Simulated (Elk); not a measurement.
# TiO: near-edge spectrum at the O K edge

```
CELL_PARAMETERS angstrom
0.00000 2.14650 2.14650
2.14650 0.00000 2.14650
2.14650 2.14650 0.00000
ATOMIC_POSITIONS crystal
Ti 0.00000 0.00000 0.00000
O 0.50000 0.50000 0.50000
```

Atoms are numbered in the order listed.

Conventional cell: a = 4.293 Å, b = 4.293 Å, c = 4.293 Å, α = 90.00°, β = 90.00°, γ = 90.00°. Around Ti (atom 1) lie 6 O at 2.15 Å. O (atom 2) has 6 Ti at 2.15 Å as nearest neighbours.

The cell is COD entry 1536851, as deposited and not checked against the literature; nothing was relaxed.

Method: Elk 11.2.3 with local patches, DFT, PBE, all-electron APW+lo, Dirac cores, scalar-relativistic bands.

Sampling and basis: a Γ-centred 12×12×12 k mesh, Fermi–Dirac smearing of 0.272 eV, R·Kmax = 8 on the mean sphere radius, lmax = 10, no spin polarisation; no run of a second program bears this one out, and levels, gaps and moments can depend on Elk's basis and start.

The O 1s shell is put among the bands by a local orbital, and Im ε is summed over dipole transitions between independent particles: no core hole and no many-body shifts, Lorentzian width 0.27 eV, then smoothed by a Gaussian of σ = 0.45 eV. The mean is that of the xx, yy and zz components. Energies count from the threshold (the core level to the lowest empty state), 509 eV on the Kohn–Sham scale; measured edges lie higher. Heights depend on the basis, and the smearing of the occupations adds weight just under the threshold. Peak positions grow less certain, by 1 to 2 eV, past some 12 eV over an onset, and fine ripples come from the finite k mesh.

Question: Where do the distinct peaks (prominence of 5 units or more within the range shown) of the orientation-averaged spectrum lie (height, with the largest as 100)?

Answer: 3.2 eV (100), 10.3 eV (98), 15.7 eV (56).

Question: Tabulate the spectrum, scaled to 100 at the maximum of the mean.

Answer: 
```json
{"E − threshold (eV)": "-1.4", "mean": "6"}
{"E − threshold (eV)": "-0.6", "mean": "17"}
{"E − threshold (eV)": "0.2", "mean": "47"}
{"E − threshold (eV)": "1.0", "mean": "80"}
{"E − threshold (eV)": "1.8", "mean": "83"}
{"E − threshold (eV)": "2.6", "mean": "91"}
{"E − threshold (eV)": "3.3", "mean": "98"}
{"E − threshold (eV)": "4.1", "mean": "64"}
{"E − threshold (eV)": "4.9", "mean": "47"}
{"E − threshold (eV)": "5.7", "mean": "49"}
{"E − threshold (eV)": "6.5", "mean": "51"}
{"E − threshold (eV)": "7.3", "mean": "51"}
{"E − threshold (eV)": "8.1", "mean": "49"}
{"E − threshold (eV)": "8.9", "mean": "44"}
{"E − threshold (eV)": "9.7", "mean": "70"}
{"E − threshold (eV)": "10.5", "mean": "97"}
{"E − threshold (eV)": "11.3", "mean": "67"}
{"E − threshold (eV)": "12.1", "mean": "41"}
{"E − threshold (eV)": "12.9", "mean": "25"}
{"E − threshold (eV)": "13.7", "mean": "18"}
{"E − threshold (eV)": "14.5", "mean": "25"}
{"E − threshold (eV)": "15.3", "mean": "50"}
{"E − threshold (eV)": "16.0", "mean": "51"}
{"E − threshold (eV)": "16.8", "mean": "30"}
{"E − threshold (eV)": "17.6", "mean": "23"}
```

Timing: the Elk run behind this (2 atoms in its input) took 78 s (wall time) on one thread (processor not recorded).
